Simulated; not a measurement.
**CsCdN3O6, one structure, two calculations**

Cell: a COD entry, ions relaxed with PBE at fixed cell.

Space group R3:H (No. 146); a = 7.7305, c = 9.4170 Å, γ = 120.00°.

| site | Wyckoff | site symmetry | x | y | z |
| --- | --- | --- | --- | --- | --- |
| Cs | 3a | 3. | 0.0000 | 0.0000 | 0.5556 |
| Cd | 3a | 3. | 0.0000 | 0.0000 | 0.0200 |
| N | 9b | 1 | 0.8455 | 0.7223 | 0.1944 |
| O6 | 9b | 1 | 0.3435 | 0.9027 | 0.5071 |
| O9 | 9b | 1 | 0.9435 | 0.7149 | 0.2969 |

One atom of each set is listed; the run and its k-mesh use a cell of 11 atoms with edges of 5.46, 5.46, 5.46 Å.

First run. Level of theory: DFT, PBE, plane waves and PAW, scalar-relativistic, 420 eV cutoff, Γ-centred 4×4×4 k-points, Fermi–Dirac smearing 0.02 eV.

| site | V_zz (10²¹ V/m²) | η |
| --- | --- | --- |
| Cs | -0.28 | 0.00 |
| Cd | -2.79 | 0.00 |
| N | -9.98 | 0.22 |
| O6 | -16.93 | 0.77 |
| O9 | -18.46 | 0.58 |

Second run. The same atoms and settings, except that the functional is r2SCAN and the cutoff is 500 eV.

Q: Given the first result, estimate the second.

A: 

```
site    V_zz     η  change of V_zz
  Cs   -0.34  0.00           -0.06
  Cd   -3.12  0.00           -0.33
   N  -10.65  0.30           -0.67
  O6  -17.69  0.77           -0.76
  O9  -19.24  0.57           -0.78
```

The largest change of V_zz is on O9, from -18.46 to -19.24. In per cent, |V_zz| changes by +12 on Cd, +7 on N, +4 to +5 on O (all sites that start above 0.5).

Without spin–orbit coupling (the program notes it for Cd and Cs) the gradients can shift by some per cent, and by up to a factor of two, as the program warns.
For the second run: The largest force is 0.5 eV/Å, so the atoms aren't at the calculated equilibrium and relaxing them would move these values.

Run times: of two timed runs behind this (inputs of 11 atoms), the shorter took 41 s of wall time and the longer 91 s, on one thread of Arm Neoverse V2. Launch command: `dft run input.yaml --threads 1 --pin off --max-ram 2560MiB --backend cpu --events-out ev --progress --plain --runs-dir out`. The hosts were shared with other jobs. The program was a development build.
